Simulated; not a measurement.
(CH3)2O on a (110) slab of InSb (F-43m (No. 216)), 3 planes, outer planes InSb (top) and InSb (bottom), 1 a cell of 60.6 Å², relaxed and still whole (its atoms last):

```
CELL_PARAMETERS angstrom
9.25864 0.00000 0.00000
0.00000 6.54685 0.00000
0.00000 0.00000 24.07932
ATOMIC_POSITIONS crystal
In 0.25000 0.50000 0.33224
In 0.75000 0.50000 0.33224
Sb 0.50000 0.25000 0.33224
Sb 0.00000 0.25000 0.33224
In 0.49736 0.07685 0.44151
In 0.99539 0.06354 0.43944
Sb 0.74456 0.81423 0.41982
Sb 0.24886 0.82276 0.41584
In 0.75312 0.50410 0.50441
In 0.24289 0.50375 0.49611
Sb 0.00357 0.28539 0.53985
Sb 0.49121 0.31256 0.54104
C 0.76615 0.59989 0.64235
O 0.78003 0.71141 0.59155
C 0.69170 0.89093 0.59147
H 0.65387 0.54836 0.64851
H 0.79970 0.69695 0.67739
H 0.83782 0.46695 0.63930
H 0.57623 0.85091 0.59395
H 0.71282 0.97083 0.55232
H 0.72095 0.99109 0.62641
```

Computed with DFT PBE+D3(BJ), scalar-relativistic, plane waves, PAW. Plane waves to 420 eV, a k mesh through Γ of 2×3×1 on the computed 21-atom cell and Gaussian smearing (0.10 eV); no spin polarisation. A dipole correction removes the field between periodic images along c.

It binds with 0.61 eV a molecule against the clean slab and the free molecule (no zero-point or thermal terms); its shortest contact is O–In 2.51 Å. Take first-order desorption with no barrier to adsorption, no reaction on the face and an assumed prefactor of 10^13 s⁻¹.

Q: How long does a molecule stay at 400 K?

A: τ = ν⁻¹·exp(E/k_BT) with k_BT = 0.0345 eV: E/k_BT = 17.7, so τ ≈ 5×10^-6 s. At about one hit a site a second (10⁻⁶ mbar) the coverage is near τ × 1 s⁻¹, so a layer needs roughly 2×10^-1 mbar.

Q: Where does its peak lie in a desorption experiment heated at 5 K/s?

A: The peak obeys E/(k_B·T_p²) = (ν/β)·exp(−E/k_BT_p). Solving gives T_p ≈ 233 K (E/k_BT_p = 30.4). An error of 0.1 eV in E moves it by about 38 K, and larger molecules have larger prefactors, which lowers it.

Q: Is this physisorption or chemisorption?

A: The tightest contact, O–In 2.51 Å, is 1.21 times the sum of covalent radii, and deformation and lateral interaction add up to +0.04 eV; under 0.01 e cross the plane between them. It lies between the two: closer or more distorted than a van der Waals contact, longer than a covalent bond.

The clean reference is an ideal cut relaxed in this small cell. Real faces with dangling bonds reconstruct or are passivated, and a lower clean face would weaken the binding, shorten τ and lower T_p.

The molecule may also break up before it leaves, which wasn't tried.

Wall-clock times, where recorded: PBE+D3(BJ) cell relaxation (2 atoms), 9.5 s; PBE+D3(BJ) single point (3 runs, 9 to 21 atoms), 4 to 22 s each; PBE+D3(BJ) relaxation (5 runs, 9 to 21 atoms), 17 s to 17 min each. They ran on 4 threads of Arm Neoverse V2. Launch command of the longest: `dft run input.yaml --threads 4 --pin off --max-ram 10240MiB --backend cpu --events-out ev --progress --plain --runs-dir out`. The times give a sense of scale, and aren't a controlled comparison. The hosts were shared with other jobs. The program was a development build.
